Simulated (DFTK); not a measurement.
# HfRu (P1) in DFTK: single point with PBE

Aim: the single point of HfRu with PBE.

All numbers are computed with DFTK 0.8.2; they aren't measurements. Logs are shortened: lines on timing, memory, paths and dates and some standing lists are left out, and cuts for length are marked.

### 1 The cell of the first run

The typed cell holds 2 atoms: a = 3.233 Å, b = 3.233 Å, c = 3.233 Å, α = 90.00°, β = 90.00°, γ = 90.00°.

### 2 Single point, PBE (atoms moved at random, drawn with an rms of 0.05 Å)

Contents of run.jl:

```julia
using DFTK
using PseudoPotentialData
using Unitful, UnitfulAtomic
using LinearAlgebra, Printf
include("save.jl")
disable_threading()

# lattice vectors are the columns
lattice = austrip(1u"Å") * [         3.233            0.0            0.0;
                      0.0          3.233            0.0;
                      0.0            0.0          3.233]
symbols   = [:Hf, :Ru]
positions = [[-0.005279, -0.01073, 0.013703],
             [0.491722, 0.502625, 0.499547]]
pseudopotentials = PseudoFamily("dojo.nc.sr.pbe.v0_4_1.standard.upf")
elements = Dict(s => ElementPsp(s, pseudopotentials) for s in unique(symbols))
atoms    = [elements[s] for s in symbols]

build_model(lattice, positions; symmetries=true) =
    model_DFT(lattice, atoms, positions;
              functionals=PBE(),
              temperature=austrip(0.05u"eV"),
              smearing=Smearing.FermiDirac(),
              symmetries)
Ecut  = 42.0  # hartree
kgrid = [8, 8, 8]
tol   = 1e-6
to_GPa = ustrip(uconvert(u"GPa", 1u"hartree/bohr^3"))

model = build_model(lattice, positions)
basis = PlaneWaveBasis(model; Ecut, kgrid)
display(basis)
scfres = self_consistent_field(basis;
                               tol,
                               nbandsalg=AdaptiveBands(model; n_bands_converge=19))
display(scfres.energies)
@printf "Fermi level: %.6f eV\n" ustrip(auconvert(u"eV", something(scfres.εF, NaN)))
forces = compute_forces_cart(scfres)
println("Forces (eV/Å)")
for (s, f) in zip(symbols, forces)
    @printf "%-3s %12.6f %12.6f %12.6f\n" s ustrip.(auconvert.(u"eV/Å", f))...
end
stress = compute_stresses_cart(scfres)
println("Stress (GPa)")
display(round.(stress * to_GPa; digits=4))
println("Levels at the first k-point (eV): ", round.(ustrip.(auconvert.(u"eV", scfres.eigenvalues[1][1:scfres.n_bands_converge])); digits=4))
save_scf!(scfres; forces, stress)
```

Potentials or basis: dojo.nc.sr.pbe.v0_4_1.standard.upf (PBE).

Command:

```sh
$ julia --threads=1 run.jl  # save.jl only writes the numbers to a file and isn't shown; printed stress counts tension as positive; times include loading and compiling
```

Output:

```text
PlaneWaveBasis discretization:

    Ecut                 : 42.0 Ha
    fft_size             : (40, 40, 40), 64000 total points
    kgrid                : MonkhorstPack([8, 8, 8])
    num.   red. kpoints  : 512
    num. irred. kpoints  : 512

    Discretized Model(gga_x_pbe+gga_c_pbe, 3D):
        lattice (in Bohr)    : [6.10948   , 0         , 0         ]
                               [0         , 6.10948   , 0         ]
                               [0         , 0         , 6.10948   ]
        unit cell volume     : 228.04 Bohr³

        atoms                : HfRu
        pseudopot. family    : PseudoFamily("dojo.nc.sr.pbe.v0_4_1.standard.upf")

        num. electrons       : 28
        spin polarization    : none
        temperature          : 0.0018375 Ha
        smearing             : DFTK.Smearing.FermiDirac()

        terms                : Kinetic()
                               AtomicLocal()
                               AtomicNonlocal()
                               Ewald(nothing)
                               PspCorrection()
                               Hartree()
                               Xc(gga_x_pbe, gga_c_pbe)
                               Entropy()
n     Energy            log10(ΔE)   log10(Δρ)   Diag   Δtime
---   ---------------   ---------   ---------   ----   ------
  1   -157.3744497618                   -0.50    4.6    57.3s
  2   -157.5367745552       -0.79       -0.91    2.0    36.4s
  3   -157.5503679699       -1.87       -1.59    2.9    44.5s
  4   -157.5513431762       -3.01       -1.81    1.8    32.0s
  5   -157.5517726669       -3.37       -2.52    1.4    31.0s
  6   -157.5517802812       -5.12       -3.12    2.3    37.6s
  7   -157.5517816852       -5.85       -3.71    2.4    38.7s
  8   -157.5517816926       -8.13       -4.06    2.1    35.9s
  9   -157.5517817036       -7.96       -4.96    1.8    33.5s
 10   -157.5517817038       -9.81       -5.20    3.2    45.6s
 11   -157.5517817038      -10.43       -5.55    1.1    29.4s
 12   -157.5517817038      -11.10       -6.53    2.0    37.2s
Energy breakdown (in Ha):
    Kinetic             47.2141442
    AtomicLocal         -94.8650975
    AtomicNonlocal      10.4874356
    Ewald               -118.0582781
    PspCorrection       5.1647822
    Hartree             23.8889700
    Xc                  -31.3835179
    Entropy             -0.0002201

    total               -157.551781703835
Fermi level: 14.398091 eV
Forces (eV/Å)
Hf     -0.065638     0.291610    -0.309004
Ru      0.065638    -0.291625     0.309020
Stress (GPa)
3×3 StaticArraysCore.SMatrix{3, 3, Float64, 9} with indices SOneTo(3)×SOneTo(3):
 -2.989    0.0258  -0.0273
  0.0258  -2.9259   0.12
 -0.0273   0.12    -2.9177
Levels at the first k-point (eV): [-58.2949, -47.6027, -28.285, -28.284, -28.2827, -16.1168, -16.1162, -16.1157, 6.471, 9.4119, 9.4208, 12.6899, 12.7078, 12.7086, 16.4181, 16.4436, 19.9958, 19.9968, 20.031]
```

Run time: 16 min. Hardware: 1 thread of Intel Xeon 6975P-C (Granite Rapids), shared host; peak memory 7.6 GiB.

Results:

```yaml
Free_energy: -4287.2024 eV
Pressure: 2.9 GPa
Largest_force: 0.430 eV/Å
Band_gap_on_the_k_mesh: none (metal or under the smearing width)
```

Forces on the atoms (eV/Å):
```
Hf  -0.066  0.292 -0.309
Ru   0.066 -0.292  0.309
```

Stress tensor (GPa, compression positive):
```
 2.99 -0.03  0.03
-0.03  2.93 -0.12
 0.03 -0.12  2.92
```
